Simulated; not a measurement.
# Y2Ni7 (R-3m): from the first guess to the electronic structure, part 2 of 2

What volume does Y2Ni7 (R-3m) take, and is it a metal or an insulator at this level? The pressure is brought towards zero step by step, and the electronic structure follows.

DFT PBE, scalar-relativistic, plane waves, PAW.

## 4. The electronic structure

Input file input.yaml:

```yaml
crystal:
  lattice:
    - [2.4717203214, 1.4270483929, 12.0945873272]
    - [-2.4717203214, 1.4270483929, 12.0945873272]
    - [0.0, -2.8540967859, 12.0945873271]
  atoms:
    - { symbol: "Y", position: [0.0504590523, 0.0504590523, 0.0504590523] }
    - { symbol: "Y", position: [0.8530423236, 0.8530423236, 0.8530423236] }
    - { symbol: "Y", position: [0.9495409477, 0.9495409477, 0.9495409477] }
    - { symbol: "Y", position: [0.1469576764, 0.1469576764, 0.1469576764] }
    - { symbol: Ni, position: [0.2782585032, 0.2782585032, 0.2782585032], spin: 0.25 }
    - { symbol: Ni, position: [0.6118369954, 0.6118369954, 0.6118369954], spin: 0.26 }
    - { symbol: Ni, position: [0.6098021887, 0.1088482418, 0.6098021887], spin: 0.2 }
    - { symbol: Ni, position: [0.3881630046, 0.3881630046, 0.3881630046], spin: 0.26 }
    - { symbol: Ni, position: [0.5, 0.5, 0.0], spin: 0.36 }
    - { symbol: Ni, position: [0.8911517582, 0.3901978113, 0.3901978113], spin: 0.2 }
    - { symbol: Ni, position: [0.5, 0.5, 0.5], spin: 0.11 }
    - { symbol: Ni, position: [0.1088482418, 0.6098021887, 0.6098021887], spin: 0.2 }
    - { symbol: Ni, position: [0.7217414968, 0.7217414968, 0.7217414968], spin: 0.25 }
    - { symbol: Ni, position: [0.3901978113, 0.8911517582, 0.3901978113], spin: 0.2 }
    - { symbol: Ni, position: [0.6098021887, 0.6098021887, 0.1088482418], spin: 0.2 }
    - { symbol: Ni, position: [0.5, 0.0, 0.5], spin: 0.36 }
    - { symbol: Ni, position: [0.0, 0.5, 0.5], spin: 0.36 }
    - { symbol: Ni, position: [0.3901978113, 0.3901978113, 0.8911517582], spin: 0.2 }
basis:
  ecutwfc: 420
  ecutrho_ratio: 4
kpoints:
  mp_grid: { grid: [8, 8, 8] }
  band_path:
    path:
      - [[0.0, 0.0, 0.0], [0.5, 0.5, 0.5], [0.82405214, 0.17594786, 0.5]]
      - [[0.5, -0.17594786, 0.17594786], [0.5, 0.0, 0.0], [0.0, 0.0, 0.0], [0.33797393, -0.33797393, 0.0]]
      - [[0.66202607, 0.0, 0.33797393], [0.5, 0.0, 0.5], [0.0, 0.0, 0.0]]
    npoints: 10
hamiltonian:
  xc: pbe
scf:
  occupations: { method: gaussian, width: 0.05 }
  lower_state_search: "off"
  n_extra_bands: 94
output:
  forces: true
  stress: true
  eigenvalues: true
  populations: true
  dos: { projected: true, de: 0.02, nscf_kmesh: { grid: [12, 12, 12] } }
  bader: false
magnetization:
  spin_polarized: true
checkpoint:
  read: start.run
  write: ck
  compress: false
  write_wavefunctions: false
  write_every: 100000
```

start.run is the folder with the converged state of an earlier run on this cell.

Started as:

```console
> dft run input.yaml --threads 8 --pin off --max-ram 22528MiB --backend cpu --events-out ev --progress --plain --runs-dir out
```

What it wrote:

```text
Warning: checkpoint.read: spin seed differs: saved 2741039c9fa2…, current 64c0b11e1099…; the loaded state replaces the seed-built initial guess (but the starting_ns of a DFT+U solve that opens without the state's occupation matrices), so the run may converge into the producing seed's basin, or, where the symmetry group that follows from this deck's starting moments and starting_ns does not hold the saved magnetisation, lose that magnetisation at its first build. Where atoms have moved since the state was saved, this difference can also decide whether moments are moved with them. A self-consistent run of this deck without the state starts from its starting moments and, under a DFT+U term, its starting_ns
Warning: RAYON_NUM_THREADS=8 ignored (pool sized by the plan → 8); use --threads N
basis.fft_grid_basis auto: the FFT boxes are laid along the combinations [[1, 0, -1], [0, 1, -1], [0, 0, 1]] of the cell's own vectors, 4.943, 4.943 and 12.427 Å long. The dense box has 36×36×90 points. Along the cell's own vectors, as sized, it would have 90×90×90, 6.25 times as many. Of the 12 symmetry operations that the crystal satisfies within crystal.symmetry.tolerance (time reversal apart; of a slab, those that keep its plane) the dense box along the cell's own vectors carries 12, and the one as laid loses 8 of those. basis.fft_grid_basis: typed keeps the cell's own vectors: state it where this run's energies or levels are differenced outside the engine with another run's, or held beside a run that keeps those vectors.
scf.n_extra_bands = 94 over 148 filled bands (N_el = 296.0): the run solves 242 bands
Engine: dft, aarch64-unknown-linux-gnu
Pseudopotentials: kind: paw
Pseudopotential: Y, paw, valence charge 11, recommended cutoff 420 eV (normal), Y.paw
Pseudopotential: Ni, paw, valence charge 18, recommended cutoff 420 eV (normal), Ni.paw
Functional definition: PBE
  parameter kappa = 0.804
  parameter beta = 0.06672455060314922
  exchange = pbe_x(kappa = kappa, mu = beta*pi^2/3)
  correlation = pbe_c(beta = beta)
Crystal: 18 atoms, lattice volume = 255.965 Å³
Basis set: ecut = 420 eV, 5009 PW (Γ), FFT grids on a1−a3, a2−a3, a3, exchange–correlation on 72×72×180 points (8 copies of the dense FFT grid, shifted against one another)
Bands: 242, of which v1, the nominal top of the filled ones, is band 148 counted from 1 (147 counted from 0)
Symmetry: 12 space group operations
Space group: R-3m (ITA 166), of the structure as read, at distance tolerance 6.3e-5 Å
Magnetic group: BNS 166.97 (UNI 1327), of the structure as read, at distance tolerance 6.3e-5 Å
k-points: 65 of 512
Non-local potential: Y, projectors of the file, l = 0: 3, l = 1: 2, l = 2: 2, l = 3: 1
Non-local potential: Ni, projectors of the file, l = 0: 3, l = 1: 2, l = 2: 3, l = 3: 1
PAW form: soft (Blöchl's): semilocal exchange-correlation on the pseudo side does not see the compensation charge
PAW one-centre angular grid: Y, 590 points (default); XC on 64 Gauss nodes
PAW one-centre angular grid: Ni, 590 points (default); XC on 64 Gauss nodes
Initial density: read from a saved state, or passed on in memory by an earlier SCF of this step, an earlier step, the calling program or the single point that the run made first
Stability of the state it starts from, as read at its close in the collinear treatment: not read negative (Ritz values of 1 − χ₀K, real part plus size of imaginary part, from 0.72 to 1.0, by its mixing steps under the symmetry group of the SCF that read it); its run was given moments
Starting moments: Σ|m| = 3.41 μB on 14 of 18 sites; this step starts from the density that it was given
Initial wavefunctions: pseudopotential atomic-orbital guess
Functional: x = pbe(κ = 0.804, μ = 0.2195149727645171), c = pbe(β = 0.06672455060314922)
iter 1 solved again at ethr=4.85e-9 eV; its pass at ethr=3.10e-3 eV (dr2=1.43e-5 eV) is discarded
SCF iter   1: F=—  HF=-97157.681296 eV  |F-HF|=—  |Δ(HF+E_count)|=         —  Δρ=4.21e-8 (↑2.83e-8 ↓4.21e-8)  dr2=1.33e-11  dr2_m=3.23e-13  M=2.634 μB ∫|m|=3.593 μB  β_m=0.30  ethr=4.85e-9  ⟨swp⟩=9.4  Hψ=248691  notcnv=0  defer=28
eigensolver tolerance schedule: the retry pair's looser diagonalisation over-reported the residual by 1077205.72 of it (diagonalisation noise at an unbounded share of the residual, at the tolerance the schedule requests for it); recorded, not acted on — ethr = c·dr2/N_el stays at c = 1.0e-1
preconditioner: auto → Kerker (q_TF=auto, 2.795 Å⁻¹)  [metal: Δε(μ)=0.000 eV  Ē_g=15.709 eV  σ=0.050 eV  W_gap=0.01  n_scr=94 (ndim 8)  ℏωp=30.8 eV  f_vac=0.000  D(μ)=16.54/eV (n_scr^D=180)]
spin=Collinear: Kerker preconditioning applied to the charge; magnetization (m = ρ↑ − ρ↓) channel mixes plain (no charge-response kernel on spin).
SCF iter   2: F=-97157.681291 eV  HF=-97157.681291 eV  |F-HF|=1.46e-11  |Δ(HF+E_count)|=   4.33e-6  Δρ=5.71e-8 (↑4.01e-8 ↓5.71e-8)  dr2=3.22e-11  dr2_m=2.23e-13  M=2.634 μB ∫|m|=3.593 μB  ethr=1.00e-12  ⟨swp⟩=10.4  Hψ=122806  notcnv=0
SCF 1 converged in 2 iterations: F = -97157.681291 eV  dr2 = 3.22e-11
NSCF: frozen V_eff on 73 k-points
NSCF: frozen V_eff on 189 k-points
SCF converged after 2 iterations
Magnetization: 2.6338 μB (149.3169 up, 146.6831 down)
Absolute magnetization: 3.5958 μB (∫|ρ↑−ρ↓|, with the PAW one-centre terms)
Spin contamination: 0.0622 ħ² per cell (⟨S²⟩ above its minimum at these occupations)
Per-site moments (μB) at R_I (Å): [(-0.029525427659135732, 1.1791308619450827), (-0.025668640835253012, 1.1636693207289004), (-0.029525427659135815, 1.1791308619450827), (-0.02566864083525287, 1.1636693207289), (0.22579403356813027, 1.0041709124924059), (0.2334399050555918, 1.0084608784024727), (0.1789485740740878, 1.0041709124924063), (0.23343990505559192, 1.008460878402472), (0.33146377184818293, 1.0099332681867852), (0.17894857407408782, 1.0041709124924065), (0.10200740117800709, 1.0393869348611353), (0.17894857407408785, 1.0041709124924063), (0.22579403356813055, 1.0041709124924063), (0.17894857407408762, 1.0041709124924065), (0.17894857407408812, 1.0041709124924072), (0.3314637718481831, 1.009933268186785), (0.3314637718481829, 1.009933268186785), (0.1789485740740882, 1.0041709124924059)]
Free energy (F): -97157.681291 eV
Harris-Foulkes:  -97157.681291 eV  (|F-HF|=1.46e-11)
Internal energy: -97157.660620 eV  (E = F + TS)
E sigma→0 (E₀):  -97157.670956 eV
Entropy (-TS):   -0.020671 eV (-1.148 meV/atom)
Fermi energy:    15.626324 eV
--- Per-component energies (eV) ---
  E_band       = -4758.699628
  E_kinetic    = 5195.588626
  E_local      = -61524.673440  (includes V_loc(G=0)·N_el)
  E_nonlocal   = 9100.496095
  E_hartree    = 26196.935136
  E_xc         = -1886.773640
  E_vxc        = -2335.266160  (∫ρ·V_xc dr)
  E_paw        = -34128.260519  (= ΣΔE_a)
  E_vpaw       = -7588.722348  (= ΣTr[D̂ρ^β])
  E_aug_tail   = 0.007445  (compensation charges beyond the density's cutoff)
  E_ewald      = -40110.980324
  E_smearing   = -0.020671  (= −TS)
  E_closure    = -0.000000  (closes the sum)
  Σ components = -97157.681291   (vs F -97157.681291, Δ=0.00e0)
--- Forces (eV/Å), atoms counted from 1 ---
  atom   1  Y      0.00000000    -0.00000000     0.00310227
  atom   2  Y      0.00000000     0.00000000    -0.00385593
  atom   3  Y      0.00000000     0.00000000    -0.00310227
  atom   4  Y      0.00000000    -0.00000000     0.00385593
  atom   5  Ni     0.00000000     0.00000000    -0.00068513
  atom   6  Ni     0.00000000    -0.00000000     0.00024392
  atom   7  Ni     0.00138967    -0.00080233    -0.00058475
  atom   8  Ni     0.00000000     0.00000000    -0.00024392
  atom   9  Ni    -0.00000000     0.00000000    -0.00000000
  atom  10  Ni     0.00138967     0.00080233     0.00058475
  atom  11  Ni    -0.00000000    -0.00000000     0.00000000
  atom  12  Ni    -0.00138967    -0.00080233    -0.00058475
  atom  13  Ni    -0.00000000    -0.00000000     0.00068513
  atom  14  Ni    -0.00138967     0.00080233     0.00058475
  atom  15  Ni     0.00000000     0.00160466    -0.00058475
  atom  16  Ni     0.00000000    -0.00000000    -0.00000000
  atom  17  Ni    -0.00000000     0.00000000    -0.00000000
  atom  18  Ni     0.00000000    -0.00160466     0.00058475
  max |Σ_I F_I| component: 1.95e-18 eV/Å
--- Stress (GPa, compression-positive) ---
       -0.010123       0.000000       0.000000
        0.000000      -0.010123      -0.000000
       -0.000000      -0.000000       0.018054
  P = ⅓ Tr σ = -0.0007 GPa (-0.007 kbar)
--- Band table (eV; the first three rows and the last of 130) ---
  k-point 0 ↑: bands = ["-87.6076", "-87.5887", "-87.5887", "-87.4863", "-87.4860", "-87.4669", "-87.4669", "-87.4669", "-87.4669", "-87.3618", "-87.3600", "-87.3596", "-87.3569", "-87.3568", "-48.2023", "-48.0781", "-48.0551", "-48.0551", "-48.0450", "-48.0443", "-48.0105", "-48.0105", "-47.9900", "-47.9462", "-47.9366", "-47.9250", "-47.9078", "-47.9078", "-47.9063", "-47.9063", "-47.8593", "-47.8577", "-47.8577", "-47.8563", "-47.8563", "-47.8554", "-47.8554", "-47.8440", "-47.8089", "-47.8089", "-47.8089", "-47.8089", "-47.8064", "-47.7923", "-47.7774", "-47.7774", "-47.7217", "-47.7217", "-47.6577", "-47.6577", "-47.6527", "-47.6527", "-47.6438", "-47.6438", "-47.6420", "-47.6420", "-26.4377", "-26.4280", "-26.3873", "-26.2548", "-6.6750", "-6.6595", "-6.6595", "-6.5486", "-6.4614", "-6.4614", "-6.4474", "-6.4474", "-6.4457", "-6.3193", "-6.2376", "-6.2376", "7.9055", "8.9908", "9.1716", "11.2715", "11.3839", "11.6043", "11.7716", "12.0206", "12.0206", "12.1137", "12.1328", "12.1328", "12.1603", "12.1603", "12.2543", "12.4535", "12.4977", "12.5747", "12.5747", "12.8556", "12.8758", "12.8758", "12.8864", "12.8864", "13.0073", "13.0073", "13.1612", "13.1612", "13.1751", "13.1751", "13.5174", "13.6338", "13.6338", "13.6505", "13.6505", "13.7373", "13.7827", "13.7827", "13.8461", "13.8683", "13.8683", "13.9892", "14.0677", "14.2220", "14.2220", "14.3069", "14.3458", "14.3458", "14.3668", "14.3668", "14.4451", "14.4451", "14.5881", "14.5950", "14.5950", "14.6114", "14.6339", "14.6373", "14.6373", "14.6936", "14.6936", "14.8320", "14.8320", "14.8910", "14.8910", "14.9068", "14.9068", "14.9402", "15.2858", "15.2858", "15.4826", "15.5410", "15.5410", "15.5766", "15.5767", "15.5794", "15.5794", "15.7725", "16.3221", "16.3221", "16.4445", "16.4605", "16.5972", "16.5972", "16.6479", "16.6960", "16.6960", "16.7993", "16.7993", "17.2695", "17.2695", "17.5312", "17.5933", "17.5933", "19.2217", "20.2997", "20.2997", "20.3054", "21.4265", "21.4265", "21.8426", "21.8426", "21.9722", "22.2173", "22.6238", "22.7251", "22.7251", "23.1398", "23.1398", "23.7333", "23.7333", "24.1106", "24.1808", "24.1808", "24.4395", "24.6829", "24.7818", "24.7818", "25.2528", "25.4496", "25.4496", "25.4678", "25.7695", "25.7695", "26.8792", "26.8792", "27.3754", "27.5334", "27.5334", "27.6916", "27.6916", "27.7981", "28.8484", "28.8873", "29.5622", "29.5622", "29.6267", "29.8197", "30.7669", "30.7669", "31.0631", "31.3193", "31.4639", "31.5097", "31.5529", "31.5529", "33.5684", "33.5684", "33.6713", "33.6713", "33.7183", "34.3473", "34.3712", "34.7628", "34.7628", "35.5993", "35.5993", "35.7821", "35.8895", "35.8895", "36.0204", "36.1090", "36.9049", "36.9049", "37.3070", "37.6644", "37.6644", "37.8810", "37.9042", "37.9042"]
[... 3 lines left out ...]
--- Löwdin populations: 18 sites ---
  site symbol       q [e]    m [muB]
     0      Y     11.0194    -0.0700
     1      Y     11.0968    -0.0591
     2      Y     11.0194    -0.0700
     3      Y     11.0968    -0.0591
     4     Ni     17.7869     0.2242
     5     Ni     17.7775     0.2319
     6     Ni     17.7693     0.1744
     7     Ni     17.7775     0.2319
     8     Ni     17.7829     0.3249
     9     Ni     17.7693     0.1744
    10     Ni     17.7319     0.1017
    11     Ni     17.7693     0.1744
    12     Ni     17.7869     0.2242
    13     Ni     17.7693     0.1744
    14     Ni     17.7693     0.1744
    15     Ni     17.7829     0.3249
    16     Ni     17.7829     0.3249
    17     Ni     17.7693     0.1744
  spilling = 0.009939 (of n_electrons = 296.000000)
```

Wall time 8.5 min (8 threads of Arm Neoverse V1, shared host); peak memory 12 GiB.

Result: volume 14.220 Å³/atom, pressure 0.00 GPa, no gap, moments in the atoms' spheres Ni 0.23, 0.18, 0.33, 0.10 μB.

From the band file, the three levels under and over the Fermi level at the path's corners (eV, zero at the Fermi level):

```csv
point,filled,empty
Γ ↑,-0.05 -0.05 -0.05,0.15 0.70 0.70
T ↑,-0.14 -0.05 -0.05,0.45 0.45 0.59
H2 ↑,-0.39 -0.22 -0.19,0.25 0.31 0.78
H0 ↑,-0.39 -0.22 -0.19,0.25 0.31 0.78
L ↑,-0.55 -0.24 -0.09,0.12 0.14 0.30
S0 ↑,-0.39 -0.22 -0.19,0.18 0.49 0.59
S2 ↑,-0.39 -0.22 -0.19,0.18 0.49 0.59
F ↑,-0.31 -0.25 -0.23,0.05 0.18 0.29
Γ ↓,-0.03 -0.02 -0.02,0.15 0.21 0.21
T ↓,-0.22 -0.08 -0.08,0.22 0.22 0.32
H2 ↓,-0.21 -0.20 -0.03,0.17 0.39 0.48
H0 ↓,-0.21 -0.20 -0.03,0.17 0.39 0.48
L ↓,-0.38 -0.35 -0.25,0.13 0.23 0.28
S0 ↓,-0.21 -0.20 -0.02,0.17 0.32 0.67
S2 ↓,-0.21 -0.20 -0.02,0.17 0.32 0.67
F ↓,-0.42 -0.28 -0.01,0.02 0.14 0.14
```

Bands that cross the Fermi level on the path (counted from 0), with the number of crossings: 147 ↑: 8, 148 ↑: 12, 149 ↑: 8, 150 ↑: 2, 142 ↓: 4, 143 ↓: 8, 144 ↓: 4, 145 ↓: 4, 146 ↓: 8, 147 ↓: 4, 148 ↓: 6.

States per cell in windows of 1 eV (zero at the Fermi level), total and by projection:

```csv
from,to,up,down,Ni 3d,Y 4d,Ni 4s
-7,-6,0.94,0.94,0.09,0.05,1.36
-6,-5,1.74,1.72,0.35,0.35,2.40
-5,-4,2.77,2.37,1.44,0.97,2.34
-4,-3,9.74,8.40,12.29,1.88,2.51
-3,-2,22.13,19.60,37.04,2.07,1.24
-2,-1,20.85,20.00,35.70,2.43,1.16
-1,0,18.64,20.98,36.92,1.24,0.68
0,1,4.47,6.78,6.64,2.30,0.84
1,2,6.78,7.02,4.29,6.38,1.26
2,3,4.41,4.54,1.72,4.79,0.60
3,4,2.81,2.89,0.76,3.35,0.35
4,5,4.37,4.38,0.73,5.76,0.82
5,6,3.58,3.58,0.42,3.42,1.01
```

The projection uses the shells of the potentials' files: it has no valence p orbitals on Ni, so such weight is missing from the shares.

Spin moments on the atoms, as numbers (put along z; the direction is arbitrary without spin–orbit coupling):

| atom | x (μB) | y (μB) | z (μB) |
| --- | --- | --- | --- |
| Y1 | 0.00 | 0.00 | -0.03 |
| Y2 | 0.00 | 0.00 | -0.03 |
| Y3 | 0.00 | 0.00 | -0.03 |
| Y4 | 0.00 | 0.00 | -0.03 |
| Ni5 | 0.00 | 0.00 | 0.23 |
| Ni6 | 0.00 | 0.00 | 0.23 |
| Ni7 | 0.00 | 0.00 | 0.18 |
| Ni8 | 0.00 | 0.00 | 0.23 |
| Ni9 | 0.00 | 0.00 | 0.33 |
| Ni10 | 0.00 | 0.00 | 0.18 |
| Ni11 | 0.00 | 0.00 | 0.10 |
| Ni12 | 0.00 | 0.00 | 0.18 |
| Ni13 | 0.00 | 0.00 | 0.23 |
| Ni14 | 0.00 | 0.00 | 0.18 |
| Ni15 | 0.00 | 0.00 | 0.18 |
| Ni16 | 0.00 | 0.00 | 0.33 |
| Ni17 | 0.00 | 0.00 | 0.33 |
| Ni18 | 0.00 | 0.00 | 0.18 |

## 5. Outcome

This closing draws on all 2 parts. Changes of volume or cell count from the first structure of part 1.

| quantity | value |
| --- | --- |
| space group | R-3m (No. 166) |
| conventional cell | a = 4.943 Å, b = 4.943 Å, c = 36.284 Å, α = 90.00°, β = 90.00°, γ = 120.00° |
| volume | 14.220 Å³/atom |
| pressure | 0.00 GPa |
| gap | none (metal) |
| states at the Fermi level | 16 per eV per cell |
| spin moments in spheres | Ni 0.23, 0.18, 0.33, 0.10 μB |

In words: From the first run shown, the volume went from 14.12 to 14.22 Å³/atom (+0.7 %) in one relaxation, where the pressure is zero within 0.01 GPa. Only this one magnetic order is considered here. There is no gap at this level of theory; the largest share of the states at the Fermi level is Ni 3d (83 % of the projected weight). A measured lattice constant a of Y2Ni7 is 4.9465 Å (powder; “Improvement of reversible H storage capacity by fine tuning of the composition in the pseudo-binary systems A2-xLaxNi7 (A = Gd, Sm, Y, Mg)”, 2021, arxiv:2102.04161); the calculated 4.943 Å misses it by -0.1 %. 2 values of this kind are on record (4.9465 to 4.952 Å); this one was drawn at random, those with a stated uncertainty first. The calculation is for 0 K without zero-point motion. A measured lattice constant c of Y2Ni7 is 36.26 Å (powder; “Improvement of reversible H storage capacity by fine tuning of the composition in the pseudo-binary systems A2-xLaxNi7 (A = Gd, Sm, Y, Mg)”, 2021, arxiv:2102.04161); the calculated 36.284 Å misses it by +0.1 %. 2 values of this kind are on record (36.23 to 36.26 Å); this one was drawn at random, those with a stated uncertainty first.
